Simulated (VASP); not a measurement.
# BN in VASP: one cell, several levels of theory, part 1 of 2

BN (wurtzite), under -4.0 % equal strain in all directions is computed at one geometry. Runs: PBE, r2SCAN.

The runs shown are made with VASP 6.6.1. PAW datasets, plane waves. Computed at 0 K without zero-point motion; spin polarisation is off.

**Experimental background.**

Q: What are the lattice constants?
A: High-resolution electron microscopy of a relaxed epitaxial film on c-plane sapphire gives approximately a = 2.58 Å and c = 4.29 Å [2]. The c value is unusually long, as bulk samples usually give about 4.2 Å. Zero-point motion lengthens both constants by roughly 0.01 Å over a static calculation, but it is present in film and bulk alike and so doesn't explain the excess.

Q: How stiff is it?
A: A Young's modulus of about 860 GPa is quoted from earlier work on a millimetre-size bulk crystal of 98% purity [2]. Nanoindentation of the sapphire-supported film along [0001], to a depth of only 15 nm, gives 339 GPa [2]. The film value lies even below the modulus of sapphire, roughly 400 GPa, so the substrate alone can't explain it; defects in the film may contribute. The bulk value is the better one for comparison with a perfect crystal.

Q: When does hexagonal BN transform?
A: On compression at room temperature, a Raman frequency drops abruptly near 13 GPa, with small hysteresis [1]. The authors believe that the new phase is wurtzite, citing earlier x-ray work and calculations [1]. This onset need not match a computed enthalpy crossing.

Q: How does the Raman mode then shift?
A: It rises by about 3.8 cm⁻¹/GPa above the transition [1].

Sources

[1] "Comparative High Pressure Raman Study of Boron Nitride Nanotubes and Hexagonal Boron Nitride" (2006, arXiv:cond-mat/0603223)
[2] "Chemically stabilized epitaxial wurtzite-BN thin film" (2018, arXiv:1801.09329)

The runs below aren't set against these values.

## 1. The cell

The cell comes from an earlier relaxation with r2SCAN in another program, then strained, with the atoms relaxed again.

Space group P6_3mc (No. 186), hexagonal; a = 2.442 Å, c = 4.040 Å in the conventional setting, 5.22 Å³ an atom. Around B lie 4 N at 1.50–1.51 Å; around N lie 4 B at 1.50–1.51 Å.

Structure file:

Space group P6_3mc (No. 186). a = 2.442 Å, b = 2.442 Å, c = 4.040 Å, α = 90.00°, β = 90.00°, γ = 120.00°
| atom | site | symmetry | x | y | z |
| --- | --- | --- | --- | --- | --- |
| B | 2b | 3m. | 0.3333 | 0.6667 | 0.0006 |
| N | 2b | 3m. | 0.3333 | 0.6667 | 0.3744 |

## 2. PBE at this geometry

The input, INCAR:

```
ENCUT = 520.000000
SIGMA = 0.020000
EDIFF = 1.00e-07
GGA = PE
PREC = Accurate
IBRION = -1
ISIF = 2
ISMEAR = -1
NBANDS = 16
NELM = 120
NSW = 0
LASPH = .TRUE.
LCHARG = .FALSE.
LWAVE = .FALSE.
LREAL = .FALSE.
```

The input, KPOINTS:

```
KPOINTS created by Atomic Simulation Environment
0
Gamma
12 12 6
0 0 0
```

The input, KPOINTS_OPT:

```
special points
7
Reciprocal
0.0000000000 0.0000000000 0.0000000000 1
0.5000000000 0.0000000000 0.0000000000 1
0.3333333333 0.3333333333 0.0000000000 1
0.0000000000 0.0000000000 0.5000000000 1
0.5000000000 0.0000000000 0.5000000000 1
0.3333333333 0.3333333333 0.5000000000 1
0.1000000000 0.0000000000 0.0000000000 1
```

The input, POSCAR:

```
B  N
 1.0000000000000000
     2.4421919995580175    0.0000000000000000    0.0000000000000000
    -1.2210959997790087    2.1150003125363579    0.0000000000000000
     0.0000000000000000    0.0000000000000000    4.0395027278000004
 B   N
   2   2
Cartesian
 -0.0000000000000000  1.4100002083575718  0.0024942547555246
  1.2210959997790083  0.7050001041787859  2.0222456186555253
 -0.0000000000000000  1.4100002083575718  1.5123192681694755
  1.2210959997790083  0.7050001041787859  3.5320706320694755
```

The run uses the recommended PBE PAW datasets (16 valence electrons a neutral cell).

Launch:

```console
$ mpirun -np 1 vasp_std
```

Printed to the terminal (iteration lines stand in OSZICAR):

```text
POSCAR found type information on POSCAR B N
 POSCAR found :  2 types and       4 ions
 LDA part: xc-table for (Slater+PW92), standard interpolation
 POSCAR, INCAR and KPOINTS ok, starting setup
 FFT: planning ... GRIDC
 FFT: planning ... GRID_SOFT
 FFT: planning ... GRID
 WAVECAR not read
 entering main loop
 Start KPOINTS_OPT (optional k-point list driver)
k-point batch [1-7\7]
```

OSZICAR:

```text
N       E                     dE             d eps       ncg     rms          rms(c)
DAV:   1     0.404748893193E+02    0.40475E+02   -0.84894E+03  2440   0.986E+02
DAV:   2    -0.344932307191E+02   -0.74968E+02   -0.70400E+02  3480   0.242E+02
DAV:   3    -0.366627304915E+02   -0.21695E+01   -0.21662E+01  2776   0.374E+01
DAV:   4    -0.366669707632E+02   -0.42403E-02   -0.42400E-02  2968   0.190E+00
DAV:   5    -0.366669806300E+02   -0.98668E-05   -0.98667E-05  2760   0.838E-02    0.106E+01
DAV:   6    -0.345440182382E+02    0.21230E+01   -0.23620E+00  3136   0.141E+01    0.521E+00
DAV:   7    -0.343125894066E+02    0.23143E+00   -0.44621E-01  3184   0.545E+00    0.300E+00
DAV:   8    -0.342784829978E+02    0.34106E-01   -0.57029E-02  2840   0.209E+00    0.285E-01
DAV:   9    -0.342774428853E+02    0.10401E-02   -0.20255E-03  2776   0.544E-01    0.164E-01
DAV:  10    -0.342776854875E+02   -0.24260E-03   -0.38922E-04  2888   0.160E-01    0.250E-02
DAV:  11    -0.342776903566E+02   -0.48691E-05   -0.32849E-05  3080   0.553E-02    0.162E-02
DAV:  12    -0.342776909562E+02   -0.59962E-06   -0.52498E-06  3008   0.234E-02    0.215E-03
DAV:  13    -0.342776910256E+02   -0.69404E-07   -0.14429E-07  1960   0.380E-03
   1 F= -.34277691E+02 E0= -.34277691E+02  d E =-.595676E-12
       N       E                     dE             ncg
DAV:   1     0.247029138566E+04   -0.31694E+04      224
DAV:   2     0.194953130087E+04   -0.52076E+03      320
DAV:   3     0.193500830985E+04   -0.14523E+02      240
DAV:   4     0.193498259882E+04   -0.25711E-01      296
DAV:   5     0.193498252884E+04   -0.69977E-04      232
DAV:   6     0.193498252848E+04   -0.36466E-06      296
DAV:   7     0.193498252848E+04   -0.27269E-08      184
```

The lines after F= are the extra pass for the points of KPOINTS_OPT, at fixed density; their E is not a total energy.

From OUTCAR:

```text
k-points           NKPTS =     76   k-points in BZ     NKDIM =     76   number of bands    NBANDS=     16

   NELECT =      16.0000    total number of electrons

   dimension x,y,z NGX =    18 NGY =   18 NGZ =   30
   dimension x,y,z NGXF=    36 NGYF=   36 NGZF=   60

  energy-cutoff  :      520.00
  volume of cell :       20.86
      direct lattice vectors                 reciprocal lattice vectors
     2.442192000  0.000000000  0.000000000     0.409468216  0.236406584  0.000000000
    -1.221096000  2.115000313  0.000000000     0.000000000  0.472813169  0.000000000
     0.000000000  0.000000000  4.039502728     0.000000000  0.000000000  0.247555223

 k-points in reciprocal lattice and weights: KPOINTS created by Atomic Simulation Env
   0.00000000  0.00000000  0.00000000       0.001
   0.08333333  0.00000000  0.00000000       0.007
   0.16666667  0.00000000  0.00000000       0.007
   0.25000000  0.00000000  0.00000000       0.007
   0.33333333  0.00000000  0.00000000       0.007
   0.41666667 -0.00000000  0.00000000       0.007
   0.50000000  0.00000000  0.00000000       0.003
   0.08333333  0.08333333  0.00000000       0.007
[... 68 more k-points ...]

 E-fermi :   9.6585

 k-point     1 :       0.0000    0.0000    0.0000
  band No.  band energies     occupation
      1     -12.7220      2.00000
      2      -7.9640      2.00000
      3      -2.9736      2.00000
      4       6.7994      2.00000
      5       6.7994      2.00000
      6       8.8457      2.00000
      7       9.2185      2.00000
      8       9.2185      2.00000
      9      18.0742      0.00000
     10      18.0742      0.00000
     11      18.5193      0.00000
     12      20.3192      0.00000
     13      21.9784      0.00000
     14      22.0766      0.00000
     15      22.0766      0.00000
     16      27.0722      0.00000

 k-point     2 :       0.0833    0.0000    0.0000
  band No.  band energies     occupation
      1     -12.5554      2.00000
      2      -7.8324      2.00000
      3      -2.8113      2.00000
      4       6.0511      2.00000
      5       6.4728      2.00000
      6       8.5998      2.00000
      7       8.6892      2.00000
      8       9.0408      2.00000
      9      17.8806      0.00000
     10      18.4195      0.00000
     11      18.7898      0.00000
     12      20.7960      0.00000
     13      22.0599      0.00000
     14      22.5882      0.00000
     15      22.6018      0.00000
     16      26.7515      0.00000

 k-point     3 :       0.1667    0.0000    0.0000
  band No.  band energies     occupation
      1     -12.0597      2.00000
      2      -7.4540      2.00000
      3      -2.3302      2.00000
      4       4.2380      2.00000
      5       5.7138      2.00000
      6       7.0983      2.00000
      7       8.1691      2.00000
      8       8.5518      2.00000
      9      17.4820      0.00000
     10      19.2180      0.00000
     11      19.2297      0.00000
     12      21.5237      0.00000
     13      22.4700      0.00000
     14      23.8814      0.00000
     15      23.9170      0.00000
     16      25.7394      0.00000

 k-point     4 :       0.2500    0.0000    0.0000
  band No.  band energies     occupation
      1     -11.2498      2.00000
      2      -6.8942      2.00000
      3      -1.5546      2.00000
      4       2.0760      2.00000
      5       4.8726      2.00000
      6       5.1828      2.00000
      7       7.3188      2.00000
      8       7.9235      2.00000
      9      17.0402      0.00000
     10      19.2598      0.00000
     11      19.9835      0.00000
     12      21.5616      0.00000
     13      22.8690      0.00000
     14      24.7452      0.00000
     15      25.6385      0.00000
     16      26.2979      0.00000

 k-point     5 :       0.3333    0.0000    0.0000
  band No.  band energies     occupation
      1     -10.1631      2.00000
      2      -6.3445      2.00000
      3      -0.6197      2.00000
      4       0.2207      2.00000
      5       3.2389      2.00000
      6       4.1693      2.00000
      7       6.1584      2.00000
      8       7.3530      2.00000
      9      16.6704      0.00000
     10      18.5514      0.00000
     11      20.3481      0.00000
     12      21.8324      0.00000
     13      22.6129      0.00000
     14      25.9530      0.00000
     15      26.9702      0.00000
     16      27.3151      0.00000

 k-point     6 :       0.4167   -0.0000    0.0000
  band No.  band energies     occupation
      1      -8.9040      2.00000
      2      -6.2724      2.00000
      3      -1.0858      2.00000
      4       0.6725      2.00000
      5       1.6205      2.00000
      6       3.7143      2.00000
      7       4.8642      2.00000
      8       6.9687      2.00000
      9      16.4386      0.00000
     10      17.8104      0.00000
     11      20.4232      0.00000
     12      21.8078      0.00000
     13      23.2356      0.00000
     14      26.1187      0.00000
     15      26.8842      0.00000
     16      28.5303      0.00000

 k-point     7 :       0.5000    0.0000    0.0000
  band No.  band energies     occupation
      1      -8.0302      2.00000
      2      -6.7052      2.00000
      3      -1.2043      2.00000
      4       0.6345      2.00000
      5       1.5378      2.00000
      6       3.5578      2.00000
      7       4.1015      2.00000
      8       6.8342      2.00000
      9      16.3632      0.00000
     10      17.5294      0.00000
     11      20.4204      0.00000
     12      21.7507      0.00000
     13      23.8019      0.00000
     14      25.5658      0.00000
     15      27.1431      0.00000
     16      28.9718      0.00000

 k-point     8 :       0.0833    0.0833    0.0000
  band No.  band energies     occupation
      1     -12.2242      2.00000
      2      -7.5770      2.00000
      3      -2.4893      2.00000
      4       4.9338      2.00000
      5       5.7049      2.00000
      6       7.7295      2.00000
      7       8.3459      2.00000
      8       8.5812      2.00000
      9      17.8999      0.00000
     10      18.6411      0.00000
     11      19.1870      0.00000
     12      21.5005      0.00000
     13      22.4012      0.00000
     14      22.8946      0.00000
     15      23.9406      0.00000
     16      26.2081      0.00000

 k-point     9 :       0.1667    0.0833    0.0000
  band No.  band energies     occupation
      1     -11.5708      2.00000
      2      -7.1032      2.00000
      3      -1.8584      2.00000
      4       3.1220      2.00000
      5       4.5678      2.00000
      6       6.2961      2.00000
      7       7.6900      2.00000
      8       7.8611      2.00000
      9      17.7585      0.00000
     10      19.0113      0.00000
     11      19.7386      0.00000
     12      21.7381      0.00000
     13      23.0218      0.00000
     14      23.9545      0.00000
     15      25.1805      0.00000
     16      26.0386      0.00000

 k-point    10 :       0.2500    0.0833    0.0000
  band No.  band energies     occupation
      1     -10.6196      2.00000
      2      -6.5247      2.00000
      3      -0.9631      2.00000
      4       1.1141      2.00000
      5       3.4709      2.00000
      6       4.6767      2.00000
      7       6.7052      2.00000
      8       7.1778      2.00000
      9      17.3582      0.00000
     10      18.7509      0.00000
     11      20.2678      0.00000
     12      21.9465      0.00000
     13      23.1011      0.00000
     14      25.3925      0.00000
     15      25.8543      0.00000
     16      27.0267      0.00000

 k-point    11 :       0.3333    0.0833    0.0000
  band No.  band energies     occupation
      1      -9.4316      2.00000
      2      -6.1530      2.00000
      3      -0.6187      2.00000
      4       0.2947      2.00000
      5       2.2033      2.00000
      6       3.5575      2.00000
      7       5.4680      2.00000
      8       6.6628      2.00000
      9      17.0106      0.00000
     10      17.8848      0.00000
     11      20.5722      0.00000
     12      22.6254      0.00000
     13      23.1227      0.00000
     14      26.2199      0.00000
     15      26.7662      0.00000
     16      27.4464      0.00000

 k-point    12 :       0.4167    0.0833    0.0000
  band No.  band energies     occupation
      1      -8.2203      2.00000
      2      -6.4563      2.00000
      3      -1.1303      2.00000
      4       0.8822      2.00000
      5       1.4658      2.00000
      6       3.1040      2.00000
      7       4.3023      2.00000
      8       6.3892      2.00000
      9      16.8518      0.00000
     10      17.2831      0.00000
     11      20.6760      0.00000
     12      22.8387      0.00000
     13      23.7570      0.00000
     14      25.7207      0.00000
     15      26.9493      0.00000
     16      28.6527      0.00000

[... the tables of k-points 13 to 76 left out ...]

  Total        8.3704132      8.3704132      8.5455557      0.0000000      0.0000000      0.0000000
  in kB      642.7459296    642.7459296    656.1947446      0.0000000      0.0000000      0.0000000
  external PRESSURE =     647.2288679 kB  Pullay stress =       0.0000000 kB

 POSITION                                       TOTAL-FORCE (eV/Angst)
 -----------------------------------------------------------------------------------
      0.00000      1.41000      0.00249        -0.000000     -0.000000      0.009140
      1.22110      0.70500      2.02225         0.000000      0.000000      0.009140
      0.00000      1.41000      1.51232        -0.000000      0.000000     -0.009140
      1.22110      0.70500      3.53207        -0.000000      0.000000     -0.009140
 -----------------------------------------------------------------------------------
    total drift:                                0.000000      0.000000     -0.000130

  FREE ENERGIE OF THE ION-ELECTRON SYSTEM (eV)
  ---------------------------------------------------
  free  energy   TOTEN  =       -34.2776910256 eV

  energy  without entropy=      -34.2776910256  energy(sigma->0) =      -34.27769103
```

Run time: 18 s. Hardware: 1 MPI rank of Intel Xeon Platinum 8488C, shared host; peak memory 0.14 GiB.

The levels at the points of KPOINTS_OPT are read from vasprun.xml.

Near the gap, in eV above the top of the last filled band v; c is the band after it:

```csv
point,v−1,v,c,c+1
Γ,0.00,0.00,8.86,8.86
M,-5.12,-2.38,7.14,8.31
K,-6.09,-6.09,4.90,14.85
A,-1.35,-1.35,10.59,10.59
L,-4.04,-4.04,7.02,7.02
H,-3.46,-3.46,10.30,10.30
```

Gap with PBE: 4.90 eV, valence top at Γ, conduction bottom at K. Least direct gap: 8.84 eV. The pressure is 64.72 GPa; the forces vanish within 0.01 eV/Å.

(Continued in part 2 of 2.)
